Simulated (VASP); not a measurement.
Input of a VASP 6.6.1 run:

INCAR

```
PREC     = Accurate       # precision mode
ENCUT    = 520            # plane-wave cutoff, eV
EDIFF    = 1E-6           # SCF threshold, eV
ISMEAR   = 0              # smearing method
SIGMA    = 0.011          # smearing width, eV
LREAL    = False          # projectors in reciprocal space
LASPH    = True           # aspherical terms in the spheres
NELM     = 100            # most SCF steps
ALGO     = Normal         # electronic algorithm
ISIF     = 2              # what is computed and relaxed
LWAVE    = False          # write WAVECAR
LCHARG   = False          # write CHGCAR
GGA      = PE             # functional
```

The input KPOINTS:

```
Automatic mesh
0
Gamma
  5 5 5
```

The input POSCAR:

```
Sr3SnO
1.0
    5.1200000000      0.0000000000      0.0000000000
    0.0000000000      5.1200000000      0.0000000000
    0.0000000000      0.0000000000      5.1200000000
Sn Sr O
1 3 1
Direct
    0.0000000000      0.0000000000      0.0000000000
    0.5000000000      0.5000000000      0.0000000000
    0.5000000000      0.0000000000      0.5000000000
    0.0000000000      0.5000000000      0.5000000000
    0.5000000000      0.5000000000      0.5000000000
```

Potentials or basis: VASP PAW PBE potentials, release 64 (Sn_d, Sr_sv, O).

Command:

```bash
$ cat potpaw_PBE.64/Sn_d/POTCAR potpaw_PBE.64/Sr_sv/POTCAR potpaw_PBE.64/O/POTCAR > POTCAR
$ mpirun -np 1 vasp_std > vasp.out
```

(1) What does it give for the band gap on the k mesh?

(2) Predict the pressure.

Answers

(1) none (metal or under the smearing width).

(2) 1.6 GPa.

Time and hardware: the PBE single point behind this (5 atoms in its input) took 23 s of wall time on one MPI rank of AMD EPYC 9R45 (Zen 5). The host was shared, so the time is rough.
